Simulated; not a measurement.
A (102) slab of Ti2O (P-3m1 (No. 164)), 21 planes, outer planes O (top) and Ti (bottom), with 21 atoms (Ti14O7) in a surface cell of A = 21.004 Å², as cut from the bulk:

```yaml
crystal:
  lattice:
    - [2.97897, 0.00000, 0.00000]
    - [0.00000, 7.05080, 0.00000]
    - [0.00000, 0.00000, 26.95781]
  atoms:
    - { symbol: Ti, position: [0.50000, 0.78712, 0.27821] }
    - { symbol: Ti, position: [0.00000, 0.48064, 0.31748] }
    - { symbol: O, position: [0.50000, 0.26776, 0.33045] }
    - { symbol: Ti, position: [0.00000, 0.05488, 0.34343] }
    - { symbol: Ti, position: [0.50000, 0.74841, 0.38270] }
    - { symbol: O, position: [0.00000, 0.53552, 0.39568] }
    - { symbol: Ti, position: [0.50000, 0.32264, 0.40866] }
    - { symbol: Ti, position: [0.00000, 0.01617, 0.44792] }
    - { symbol: O, position: [0.50000, 0.80328, 0.46090] }
    - { symbol: Ti, position: [0.00000, 0.59040, 0.47388] }
    - { symbol: Ti, position: [0.50000, 0.28393, 0.51314] }
    - { symbol: O, position: [0.00000, 0.07104, 0.52612] }
    - { symbol: Ti, position: [0.50000, 0.85816, 0.53910] }
    - { symbol: Ti, position: [0.00000, 0.55169, 0.57836] }
    - { symbol: O, position: [0.50000, 0.33880, 0.59134] }
    - { symbol: Ti, position: [0.00000, 0.12592, 0.60432] }
    - { symbol: Ti, position: [0.50000, 0.81945, 0.64359] }
    - { symbol: O, position: [0.00000, 0.60657, 0.65657] }
    - { symbol: Ti, position: [0.50000, 0.39368, 0.66955] }
    - { symbol: Ti, position: [0.00000, 0.08721, 0.70881] }
    - { symbol: O, position: [0.50000, 0.87433, 0.72179] }
```

Computed with an electronic-structure code, DFT PBE, scalar-relativistic, plane waves, PAW. Settings: cutoff 420 eV, Γ-centred mesh 12×5×1 on the computed 21-atom cell, Gaussian smearing of 0.10 eV; no spin polarisation. The cell repeats along c with a dipole correction in the vacuum.

Against the same 21 atoms in the bulk, the slab as cut lies 5.966 eV higher and the relaxed slab 4.776 eV higher.

(1) Work out the surface energy before and after relaxation.

(2) What is the ideal work of this cut, per area?

Spin polarisation was left out, and a magnetic state may lie lower.

## Answers

(1) The slab has two faces, so γ = (E_slab − N·E_bulk)/(2A), the mean of both. As cut: 5.966/(2 × 21.004) = 0.1420 eV/Å², and 1 eV/Å² = 16.02 J/m², so γ = 2.28 J/m². Relaxed: 4.776/(2 × 21.004) = 0.1137 eV/Å² = 1.82 J/m². Relaxation recovers 20 % of the cost of cutting.

(2) Griffith's ideal work is 2γ: 4.55 J/m² if the new faces stay rigid, 3.64 J/m² if they relax. Other cuts parallel to this plane can cost less. One thickness was run, 21 planes, so γ can still shift with it.

The cost of this cut follows from where it runs. In the coordinates, each O plane lies close between two Ti planes, and the cut separates an O plane from one of these neighbours. It therefore severs more Ti–O bonds than a cut through the wider gap between adjacent Ti planes, which would also leave two equivalent Ti-terminated faces. That alternative is probably cheaper, so 1.82 J/m² is best read as the relaxed value for this termination pair, not as the characteristic surface energy of (102).

The O and Ti ends also make the slab polar in an ionic picture. Ti2O is metallic, however, and its remaining Ti d electrons can screen the surface charge, so the polarity need not rule out this termination. The energy recovered on relaxation probably reflects undercoordinated surface atoms adjusting their Ti–O and Ti–Ti bonding, but the total energies cannot show which face gains more.

Wall-clock times, where recorded: PBE single point (2 runs, 3 to 21 atoms), 4.3 to 47 s each on 4 threads of Arm Neoverse V2; PBE cell relaxation (3 atoms), 66 s on one thread of Intel Xeon Platinum 8259CL (Skylake/Cascade Lake); PBE relaxation (21 atoms), 8 min on 4 threads of Arm Neoverse V2. Launch command of the longest: `dft run input.yaml --threads 4 --pin off --max-ram 10240MiB --backend cpu --events-out ev --progress --plain --runs-dir out`. This isn't a like-for-like benchmark. The hosts were shared with other jobs. The program was a development build.
